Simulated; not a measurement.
**FeNi (P4/mmm): parallel moments**

All numbers below come from DFT, LDA, all-electron LAPW, scalar-relativistic.

Command: `dft run input.yaml --threads 1 --pin off --max-ram 3072MiB --backend cpu --events-out ev --progress --plain --runs-dir out`

```yaml
crystal:
  lattice:
    - [2.533, 0.0, 0.0]
    - [0.0, 2.533, 0.0]
    - [0.0, 0.0, 3.582]
  atoms:
    - { symbol: Fe, position: [0.0, 0.0, 0.0], spin: 3.0 }
    - { symbol: Ni, position: [0.5, 0.5, 0.5], spin: 1.5 }
magnetization:
  spin_polarized: true
kpoints:
  mp_grid: { grid: [15, 15, 11] }
scf:
  occupations: { method: fermi_dirac, width: 0.08 }
  lower_state_search: "off"
hamiltonian:
  xc: lda
  pseudopotentials: { kind: all_electron, lapw: { basis_error: 0.0005 } }
output:
  forces: true
  stress: true
  eigenvalues: true
  populations: true
```

Log:

```
Fe: projections on atomic orbitals take those of the free atom 1s2 2s2 2p6 3s2 3p6 3d6 4s2, of charge +0.00 (hamiltonian.pseudopotentials.projection_atoms)
Ni: projections on atomic orbitals take those of the free atom 1s2 2s2 2p6 3s2 3p6 3d8 4s2, of charge +0.00 (hamiltonian.pseudopotentials.projection_atoms)
LAPW: plane waves up to 9.179 Å⁻¹, error target 5.0e-4 eV per atom; small_component_spin mean_spin; Fe in spheres of 1.266 Å, 16 of its electrons in bands, Dirac shells []; Ni in spheres of 1.266 Å, 18 of its electrons in bands, Dirac shells [] (how accurate: hamiltonian.pseudopotentials.lapw.basis_error, Limitations)
Engine: dft
Pseudopotentials: kind: all_electron
Pseudopotential: Fe, LAPW, valence charge 16, lapw/all_electron/scalar/gaussian/Fe, Koelling and Harmon's equation, gaussian nucleus
Pseudopotential: Ni, LAPW, valence charge 18, lapw/all_electron/scalar/gaussian/Ni, Koelling and Harmon's equation, gaussian nucleus
Functional definition: SPW92
  exchange = slater_x
  correlation = pw_c
Crystal: 2 atoms, lattice volume = 22.982 Å³
Basis set: ecut = 320.9773454336587 eV, 319 PW (Γ), exchange–correlation at level 2
Bands: 24, of which v1, the nominal top of the filled ones, is band 17 counted from 1 (16 counted from 0)
Symmetry: 16 space group operations
Space group: P4/mmm (ITA 123), of the structure as read, at distance tolerance 2.8e-5 Å
Magnetic group: BNS 123.339 (UNI 999), of the structure as read, at distance tolerance 2.8e-5 Å
k-points: 216 of 2475
Non-local potential: Fe, projectors of the file, none
Non-local potential: Ni, projectors of the file, none
Initial density: superposition of atomic densities (chi_scale 0.1, normalization cell)
Starting moments: Σ|m| = 4.5 μB on 2 of 2 sites
Initial wavefunctions: plane waves of lowest kinetic energy (no species holds an atomic orbital)
Functional: x = slater, c = lda
iter 1 solved again at ethr=1.08e-3 eV; its pass at ethr=1.00e-1 eV (dr2=3.68e-1 eV) is discarded
SCF iter   1: F=—  HF=-75890.161670 eV  |F-HF|=—  |Δ(HF+E_count)|=         —  Δρ=4.07e-2 (↑2.45e-2 ↓4.07e-2)  dr2=3.68e-1  dr2_m=1.87e-1  M=3.448 μB ∫|m|=3.564 μB  β_m=0.30  ethr=1.08e-3  ⟨swp⟩=2.2  Hψ=71571  notcnv=0
[...]
the basis was enlarged: its passes take 863.0 KiB over the memory plan, 2 of 2 planned eigensolver slots
[...]
  E_band       = -520.235533
  E_kinetic    = 76986.295286
  E_xc         = -3123.487351
  E_electrostatic = -149752.992384  (all electrons and nuclei)
  E_smearing   = -0.029554  (= −TS)
  E_closure    = 0.000000  (closes the sum)
  E_atoms      = -75871.839046  (free atoms, spherical and without spin; not in F)
  Σ components = -75890.214003   (vs F -75890.214003, Δ=0.00e0)
  Basis errors (estimates in eV, not in F): energy 1.0e-4 per atom: plane waves 8.0e-5 (5.8e-5 summed), levels above the bands 3.4e-60, relativity 2.8e-9, radial functions 2.1e-5, core shells 2.3e-9; eigenvalues (radial functions only) 8.5e-7; not estimated: angular momenta, meshes, grids; target (lapw.basis_error) 5.0e-4; muffin-tin radii Fe 1.266 Å, Ni 1.266 Å
--- Forces (eV/Å), atoms counted from 1 ---
  atom   1  Fe     0.00000000     0.00000000     0.00000000
  atom   2  Ni    -0.00000000    -0.00000000     0.00000000
  max |Σ_I F_I| component: 7.33e-30 eV/Å
--- Stress (GPa, compression-positive) ---
      -19.682029      -0.000000      -0.000000
       -0.000000     -19.682029      -0.000000
       -0.000000      -0.000000     -18.785733
  P = ⅓ Tr σ = -19.3833 GPa (-193.833 kbar)
--- Band table (eV; the first three rows and the last of 432) ---
  k-point 0 ↑: bands = ["-85.3579", "-70.0901", "-46.1828", "-46.1009", "-46.1009", "-36.6135", "-36.3507", "-36.3507", "8.6566", "12.5413", "13.1610", "15.0009", "15.0009", "15.0220", "16.0265", "16.1340", "16.8886", "17.0970", "17.0970", "19.7416", "26.5513", "31.5779", "31.5779", "36.5494"]
  k-point 1 ↑: bands = ["-85.3579", "-70.0901", "-46.1827", "-46.1009", "-46.1009", "-36.6140", "-36.3507", "-36.3507", "8.7621", "12.5565", "13.1949", "14.9809", "15.0327", "15.0327", "15.9889", "16.1487", "16.8728", "17.0386", "17.0386", "19.2126", "27.2491", "31.7442", "31.7442", "36.5695"]
  k-point 2 ↑: bands = ["-85.3579", "-70.0901", "-46.1827", "-46.1008", "-46.1008", "-36.6154", "-36.3508", "-36.3508", "9.0745", "12.5823", "13.2945", "14.8622", "15.1273", "15.1273", "15.8816", "16.1918", "16.8267", "16.8739", "16.8739", "18.0635", "28.9144", "32.2310", "32.2310", "36.6298"]
  k-point 215 ↓: bands = ["-84.4723", "-67.1312", "-45.3580", "-45.3580", "-45.3198", "-33.7677", "-33.7676", "-33.6910", "14.2854", "14.9681", "15.0237", "15.0392", "15.9850", "16.0287", "16.7582", "17.7500", "18.5741", "19.8311", "24.5522", "25.1644", "25.6829", "26.4546", "27.5799", "28.3233"]
--- Löwdin populations: 2 sites ---
  site symbol       q [e]    m [muB]
     0     Fe     25.7728     2.6709
     1     Ni     27.7879     0.6579
  spilling = 0.008136 (of n_electrons = 54.000000)
```

populations.tsv:

```
# site	symbol	l	j	q_up	q_dn
# orbitals = lowdin
# n_electrons = 54.000000
# spilling = 0.008136
# projection_atom_Fe: 1s2 2s2 2p6 3s2 3p6 3d6 4s2
# projection_atom_Ni: 1s2 2s2 2p6 3s2 3p6 3d8 4s2
0	Fe	0_1S	-	0.999993	0.999993
0	Fe	0_2S	-	0.999679	0.999697
0	Fe	0_3S	-	0.992605	0.993169
0	Fe	0_4S	-	0.483920	0.502444
0	Fe	1_2P	-	2.999988	2.999995
0	Fe	1_3P	-	2.999050	2.998608
0	Fe	2_3D	-	4.746627	2.057045
1	Ni	0_1S	-	0.999994	0.999994
1	Ni	0_2S	-	0.999747	0.999745
1	Ni	0_3S	-	0.994388	0.994331
1	Ni	0_4S	-	0.473036	0.512340
1	Ni	1_2P	-	2.999994	2.999995
1	Ni	1_3P	-	2.999331	2.999169
1	Ni	2_3D	-	4.756369	4.059424
```

Site moments (μB): Fe1 2.63, Ni2 0.65. Cell moment 3.23 μB.

The magnetic group in the log treats spin as a scalar label, without spin–orbit coupling.

The runs typed with the search for lower states off end where their start leads. These are results for the start and cell typed. The real compound can order otherwise, in a larger cell, or not at all, since semilocal functionals at zero temperature often overstate magnetism.

It took 3.5 min on 1 thread of Intel(R) Xeon(R) Platinum 8259CL CPU @ 2.50GHz (Skylake/Cascade Lake), with other jobs on the host, peak memory 1.2 GiB.
